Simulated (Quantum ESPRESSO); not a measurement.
Crystal: ScS.

```xyz
2
Lattice="0.0000 2.5830 2.5830 2.5830 0.0000 2.5830 2.5830 2.5830 0.0000" Properties=species:S:1:pos:R:3 pbc="T T T"
Sc    2.5830    2.5830    2.5830
S     0.0000    0.0000    0.0000
```

Base run:

```yaml
Program: Quantum ESPRESSO 7.5
Functional: PBE
Potentials_or_basis: SSSP 1.3 efficiency PBE
Cutoff: 816 eV
Density_cutoff: 5987 eV
k_mesh: 9 × 9 × 9
Occupations: fermi-dirac, width 0.05 eV
Spin: no spin polarisation
Hubbard_terms: Sc d U = 2 eV
```

Its results: band gap on the k mesh none (metal or under the smearing width); pressure 6.7 GPa.

Task: The run is repeated on the same cell with these changes: hubbard terms from Sc d U = 2 eV to Sc d U = 1 eV. What comes out?

Result: Band gap on the k mesh none (metal or under the smearing width); pressure 5.0 GPa.

Caveats: U without spin polarisation on a metal has little footing.

Two timed runs behind this (PBE+U single point; inputs of 2 atoms) took 29 s of wall time each, on one thread of Arm Neoverse V1. The hosts were shared with other jobs, which can slow a run.
